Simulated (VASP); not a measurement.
Wanted: the native input for a VASP 6.6.1 run.

| Property | Result |
| --- | --- |
| Task | relaxation of cell and atoms |
| Functional | BLYP |
| Potentials or basis | VASP PAW PBE potentials, release 64 (Cu, O) |
| Cutoff | 600 eV |
| k mesh | 6 × 6 × 6 |
| Occupations | fermi-dirac, width 0.05 eV |
| Spin | no spin polarisation |
| Further INCAR settings | ALGO = Normal; EDIFF = 1e-07; IBRION = 2; EDIFFG = -0.02; NSW = 60; ISIF = 3 |

The structure of Cu2O (Cuprite) lies in POSCAR:

```
Cu2O
1.0
    4.2600000000      0.0000000000      0.0000000000
    0.0000000000      4.2600000000      0.0000000000
    0.0000000000      0.0000000000      4.2600000000
Cu O
4 2
Direct
    0.7500000000      0.2500000000      0.7500000000
    0.7500000000      0.7500000000      0.2500000000
    0.2500000000      0.7500000000      0.7500000000
    0.2500000000      0.2500000000      0.2500000000
    0.5000000000      0.5000000000      0.5000000000
    0.0000000000      0.0000000000      0.0000000000
```

These files were run (other wordings do the same):

INCAR

```
PREC = Accurate ; ENCUT = 600
EDIFF = 1E-7 ; ISMEAR = -1
SIGMA = 0.05 ; LREAL = False
LASPH = True ; NELM = 100
ALGO = Normal ; ISIF = 3
LWAVE = False ; LCHARG = False
GGA = B5 ; ALDAX = 1.0
AGGAX = 1.0 ; AGGAC = 1.0
ALDAC = 0.0 ; IBRION = 2
NSW = 60 ; EDIFFG = -0.02
```

KPOINTS

```
Automatic mesh
0
Gamma
  6 6 6
```

Potentials or basis: VASP PAW PBE potentials, release 64 (Cu, O).

The run is started by

```console
$ cat potpaw_PBE.64/Cu/POTCAR potpaw_PBE.64/O/POTCAR > POTCAR
$ mpirun -np 1 vasp_std > vasp.out
```

It gave:

```
Relaxed volume                         : 13.98 Å³/atom
Relaxed cell                           : a = 4.377 Å, b = 4.377 Å, c = 4.377 Å, α = 90.00°, β = 90.00°, γ = 90.00°
Space group after relaxing (to 0.05 Å) : Pn-3m (No. 224)
Energy gained by relaxing              : 30.6 meV/atom
Ionic steps                            : 3
Pressure after relaxing                : 0.0 GPa
Band gap on the k mesh                 : 0.49 eV, direct
```

Caveat: the PAW data sets were made with another functional, which shifts forces and pressure a little.

Run time: 2.1 min on 1 thread of Intel(R) Xeon(R) 6975P-C (Granite Rapids), with other jobs on the host, peak memory 0.23 GiB.
